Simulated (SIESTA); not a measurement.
**Sn2Ir under changes of volume**

One of the cells (21.217 Å³/atom); the others are scaled copies at fixed shape and fractional positions:

```
Ir Sn
1.0
     0.00000    3.16900    3.16900
     3.16900    0.00000    3.16900
     3.16900    3.16900    0.00000
Ir Sn
1 2
Direct
  0.00000 0.00000 0.00000
  0.75000 0.75000 0.75000
  0.25000 0.25000 0.25000
```

```yaml
Program: SIESTA 5.4.2
Functional: LDA
Potentials_or_basis: PseudoDojo 0.4 standard (LDA files)
Basis: DZP (energy shift 0.003 Ry; two zetas on semicore shells)
Grid_cutoff: 800 Ry
Energy_shift: 0.003 Ry
k_mesh: 7 × 7 × 7
Occupations: fermi-dirac, width 0.05 eV
Spin: no spin polarisation
```

```tsv
volume (Å³/atom)	energy over the lowest point (meV/atom)	pressure (GPa)
19.944	33.87	9.4
20.368	?	?
20.792	3.23	2.7
21.217	0.00	0.0
21.641	3.30	-2.3
22.065	12.17	-4.3
22.490	25.96	-6.1
```

Task: What does the run at 20.368 Å³/atom give?

Result: Energy over the lowest point 14.09 meV/atom; pressure 5.8 GPa.

Worked out: A Birch-Murnaghan fit of order 3 (a polynomial in V^(-2/3)) to the other rows has its minimum at 21.20 Å³/atom with B0 = V·E''(V) = 124 GPa and B' = 6.6. It gives 14.13 meV/atom at 20.368 Å³/atom, against the run's 14.09, and -dE/dV = 5.7 GPa, against 5.8.

Energies are extrapolated to zero smearing.

Caveats: short orbitals over semicore shells can move pressures by several GPa; the basis of atomic orbitals isn't converged, which shifts pressures, moduli and gaps.

Time and hardware: 7 timed runs behind this (LDA single point; inputs of 3 atoms) needed 68 to 82 s of wall time each (median 75 s), on one thread of Arm Neoverse V2. Launch command of the longest: `siesta Sn2Ir.fdf > Sn2Ir.out 2>&1`. The hosts were shared with other jobs.
